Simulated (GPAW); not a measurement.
TaTi:

```
CELL_PARAMETERS angstrom
1.63288 -2.29749 0.00000
1.63288 2.29749 0.00000
0.00000 0.00000 4.68413
ATOMIC_POSITIONS crystal
Ta 0.00000 0.00000 0.00000
Ti 0.50000 0.50000 0.50000
```

The cell comes from a database or a generator and needn't be the stable form of this composition.

Base run:

| Quantity | Value |
| --- | --- |
| Program | GPAW 26.7.0 |
| Functional | PBEsol |
| Potentials or basis | PAW data sets generated in the run's folder for this functional |
| Cutoff | 600 eV |
| Basis | pw |
| k mesh | 8 × 8 × 5 |
| Occupations | fermi-dirac, width 0.05 eV |
| Spin | no spin polarisation |

Its results: pressure -4.7 GPa.

Task: The run is repeated on the same cell with these changes: functional from PBEsol to LDA; potentials or basis from PAW data sets generated in the run's folder for this functional to the program's PAW data sets (release 1.2.1) made for this functional. What comes out?

Result: Pressure -9.8 GPa.

Not every run made on this cell is shown here.

Wall-clock times with 2 atoms in the input: PBEsol band structure, 24 s on one thread of AMD EPYC 9R45 (Zen 5); LDA band structure, 38 s on one thread of Arm Neoverse V2. The times give a sense of scale, and aren't a controlled comparison. The hosts were shared, so the times are rough.
